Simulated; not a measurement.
## Field gradients of Rb3LuP2O8 from run to run

Cell of run 1: a computed structure from the Materials Project (it need not be an observed phase).

```
CELL_PARAMETERS angstrom
5.61421 0.00000 0.00000
-2.80710 4.86205 0.00000
0.00000 0.00000 8.05688
ATOMIC_POSITIONS crystal
Rb 0.00000 0.00000 0.50000
Rb 0.33333 0.66667 0.25546
Rb 0.66667 0.33333 0.74454
Lu 0.00000 0.00000 0.00000
P 0.33333 0.66667 0.77989
P 0.66667 0.33333 0.22011
O 0.63270 0.81635 0.84541
O 0.18365 0.36730 0.84541
O 0.18365 0.81635 0.84541
O 0.36730 0.18365 0.15459
O 0.81635 0.63270 0.15459
O 0.81635 0.18365 0.15459
O 0.33333 0.66667 0.59205
O 0.66667 0.33333 0.40795
```

Atoms are numbered from 1 in the order listed; like atoms form one site, named after its first atom.

All runs are DFT with the program (plane waves and PAW, scalar-relativistic unless spin–orbit coupling is named, Γ-centred meshes, Fermi–Dirac smearing where given) in this cell.

Run 1: PBE, atoms as given; 420 eV, 5×5×3 k-points, smearing 0.02 eV.
Run 2: r2SCAN, atoms as given; 500 eV, 5×5×3 k-points, smearing 0.02 eV.
Run 3: PBE with spin–orbit coupling, atoms as given; 420 eV, 5×5×3 k-points, smearing 0.02 eV.

| run | Rb2 V_zz (η) | Lu V_zz (η) | P V_zz (η) | O7 V_zz (η) | O13 V_zz (η) |
| --- | --- | --- | --- | --- | --- |
| 1 | -0.20 (0.00) | 7.51 (0.00) | -2.27 (0.00) | 8.70 (0.02) | 7.21 (0.00) |
| 2 | -0.093 (0.00) | 7.45 (0.00) | -2.32 (0.00) | 8.83 (0.00) | 7.26 (0.00) |
| 3 | ? | ? | ? | ? | ? |

V_zz in 10²¹ V/m²; 5 of the 6 sets of like atoms are followed.

**Question.** Estimate the row of run 3.

**Answer.** Rb2: -0.21 (0.00); Lu: 7.62 (0.00); P: -2.27 (0.00); O7: 8.72 (0.02); O13: 7.21 (0.00). It lies nearest to run 1, from whose tensors on these sites it differs by 0.10 at most (largest principal value of the difference, on Lu). Taken one at a time, the functional (r2SCAN with its higher cutoff) moves the tensors on these sites by up to 0.14 (largest principal value of the change, on O7), spin–orbit coupling by 0.10 (Lu).

In runs 1, 3 the atoms aren't at the calculated equilibrium (largest force 0.82, 0.82 eV/Å). The cell isn't the equilibrium one in runs 1, 3 (calculated pressure 5, 5 GPa), and the entry's cell may itself be off.

Run times: 3 timed runs behind this (inputs of 14 atoms) needed 13 s to 2.1 min of wall time each, on one thread of Intel Xeon 6975P-C (Granite Rapids). Launch command: `dft run input.yaml --threads 1 --pin off --max-ram 2560MiB --backend cpu --events-out ev --progress --plain --runs-dir out`. The hosts were shared with other jobs. The program was a development build.
